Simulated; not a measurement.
Field gradients at the nuclei in ZnF2

The cell is a computed structure from the Materials Project (it need not be an observed phase), atoms as given.

```
Zn F
1.0
     4.68135    0.00000    0.00000
     0.00000    5.65624    0.00000
     0.00000    0.00000    5.14289
Zn F
4 8
Cartesian
  2.3407 3.7480 3.8572
  0.0000 4.7364 1.2857
  2.3407 1.9083 1.2857
  0.0000 0.9199 3.8572
  3.4243 3.4586 0.4144
  1.0836 5.0257 4.7284
  3.5977 5.0257 2.9859
  1.2570 3.4586 2.1570
  3.4243 2.1976 2.9859
  1.0836 0.6305 2.1570
  3.5977 0.6305 0.4144
  1.2570 2.1976 4.7284
```

Atom numbers follow the list; atoms alike are taken as one site, whose name carries the number of the first.

Computed with an electronic-structure code: DFT, PBE, plane waves and PAW, scalar-relativistic, 420 eV cutoff, Γ-centred 5×4×5 k-points, Fermi–Dirac smearing 0.02 eV.

Conventions: |V_zz| ≥ |V_yy| ≥ |V_xx|, η = (V_xx − V_yy)/V_zz, C_Q = eQV_zz/h.

⁶⁷Zn: I = 5/2, Q = 122.0 mb. Quadrupole moments are those of Pyykkö's year-2017 table.

| site | atoms (order as listed) | first shell | V_zz (10²¹ V/m²) | η | C_Q (MHz) |
| --- | --- | --- | --- | --- | --- |
| Zn | 1, 2, 3, 4 | 6 F at 1.99–2.08 Å | -0.96 | 0.18 | -2.83 |
| F | 5, 6, 7, 8, 9, 10, … | 3 Zn at 1.99–2.08 Å; also 1 Zn at 3.30 Å | -8.70 | 0.60 | – |

At F V_zz stands upright on the plane through its three neighbours (within 1°).

F has no stable isotope with a ground-state quadrupole moment in the table, so no C_Q is given.

At this cell the PBE pressure is 6 GPa, so with PBE the cell would grow if it were relaxed. The entry's cell may itself be off.

Timing: a run of the calculation behind this (12 atoms in its input) took 17 s of wall time on one thread of AMD EPYC 7R43 (Zen 3). Launch command: `dft run input.yaml --threads 1 --pin off --max-ram 2560MiB --backend cpu --events-out ev --progress --plain --runs-dir out`. The host was shared, and the program was a development build.
